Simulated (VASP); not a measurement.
# Vacuum levels of a slab or layer: which k spacing (1/Å) is enough?

VASP 6.6.1, vacuum levels of a slab or layer. Wanted: face levels within 0.04 eV; energy within 2 meV/atom; forces within 0.02 eV/Å.

How a row was found: one setting at a time is tightened, the rest of the input stays as it is, and the loosest value from which all tighter runs agree with the tightest within half of the tolerance is taken.

| Material | Functional | Face levels: k spacing (1/Å) | Energy: k spacing (1/Å) | Forces: k spacing (1/Å) |
|---|---|---|---|---|
| InP (slab) | PBE | 0.22 | 0.22 | 0.22 |
| HgTe (slab) | PBE | 0.22 | 0.22 | > 0.22 |
| PbS (slab) | PBE | 0.22 | 0.22 | > 0.22 |
| GaN (slab) | LDA | 0.3 | 0.22 | 0.22 |
| CdTe (slab) | SCAN | 0.3 | > 0.3 | 0.3 |
| BeTe (slab) | PBEsol | 0.45 | 0.3 | 0.3 |
| BP (slab) | LDA | 0.45 | 0.3 | 0.22 |
| ZnS (slab) | LDA | 0.45 | 0.3 | 0.3 |

A ≤ means that even the loosest run tried was enough; a > means that the value before the tightest run was still off, so the need isn't settled.

## The tuned input of one series: GaN (slab), vacuum levels of a slab or layer

LDA; PAW potentials Ga_d, N (LDA set).

INCAR:
```
SYSTEM = GaN
PREC = Normal
ENCUT = 600
EDIFF = 1E-5
ISMEAR = 0
SIGMA = 0.1
LREAL = .False.
LASPH = .True.
ALGO = Fast
NELM = 150
LWAVE = .False.
LCHARG = .False.
GGA = CA
KPAR = 4
LVHAR = .True.
LVACPOTAV = .True.
LDIPOL = .True.
IDIPOL = 3
DIPOL = 0.5 0.5 0.5
AMIN = 0.01
```

KPOINTS:
```
Automatic mesh
0
Gamma
  11 11 1
  0 0 0
```

POSCAR:
```
GaN
1.0
    3.1567723004      0.0000000000      0.0000000000
   -1.5783861502      2.7338450060      0.0000000000
    0.0000000000      0.0000000000     18.3584405891
Ga N
4 4
Direct
    0.6666666700      0.3333333300      0.3070359998
    0.3333333300      0.6666666700      0.4472392375
    0.6666666700      0.3333333300      0.5874424752
    0.3333333300      0.6666666700      0.7276457128
    0.6666666700      0.3333333300      0.4125575248
    0.3333333300      0.6666666700      0.2723542872
    0.6666666700      0.3333333300      0.6929640002
    0.3333333300      0.6666666700      0.5527607625
```

Commands:
```
cat potpaw_LDA.64/Ga_d/POTCAR potpaw_LDA.64/N/POTCAR > POTCAR
mpirun -np 4 vasp_std > vasp.out
```

Wall-clock times: LDA relaxation (3 runs, 4 to 8 atoms), 6.7 to 26 min each; PBEsol relaxation (4 atoms), 15 min; PBE relaxation (3 runs, 4 to 8 atoms), 16 min to 1.8 h each; SCAN relaxation (4 atoms), 88 min. They ran on 4 MPI ranks of various Intel Xeon processors. Each time covers all that its run computed. The hosts were shared with other jobs, which can slow a run.
